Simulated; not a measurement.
**NaHg$_{2}$: what symmetry allows forces and stress to be**

```xyz
3
Lattice="4.9138 0.0000 0.0000 -2.4569 4.2511 0.0436 0.0000 0.0323 3.1180" Properties=species:S:1:pos:R:3 pbc="T T T"
Na    0.0350    0.0000    0.0000
Hg   -0.0175    2.8616    1.6516
Hg    2.4394    1.4218    1.5100
```

These are results of DFT PBE, scalar-relativistic, plane waves, PAW, not measurements.

Cutoff 420 eV; k points 10×10×12 on the computed 3-atom cell (Γ-centred); Gaussian smearing, width 0.10 eV; no spin polarisation.

This distorted cell has space group C2, with 2 operations.

Task: Without a calculation: in which directions can each atom feel a force?

Result: A force must be left unchanged by every operation that keeps its atom in place, so it lies in the space that those operations leave fixed. Atoms that the group maps onto each other feel forces of one size.
```csv
atom,site symmetry,operations at the site,equivalent to atom,allowed force (Cartesian)
Na1,2,2,1,"along (1.00, 0.00, 0.00)"
Hg2,1,1,2,any direction
Hg3,1,1,2,any direction
```

That leaves 4 independent force components of 9, tied by 1 condition that the forces sum to zero, so 3 remain. A relaxation in this cell that keeps the symmetry moves the atoms in these directions alone.

Task: And the stress tensor?

Result: It must be invariant under the point group, which leaves 4 independent components: xz, xy vanish.

Task: Do the computed values obey this?

Result: Yes. Forces (eV/Å):
```
Na1 -0.112  0.000  0.000
Hg2  0.056 -0.131 -0.030
Hg3  0.056  0.131  0.030
```

Stress (GPa, compression positive, xx yy zz yz xz xy): 6.84 7.60 5.61 -0.26 0.00 0.00. The program imposes the same operations on density, forces and stress, so this confirms the analysis and is no independent test of the calculation.

Spin–orbit coupling is left out, which can shift energies with elements as heavy as these.

Cost: the PBE single point behind this (3 atoms in its input) took 44 s on one thread (processor not recorded). The program was a development build.
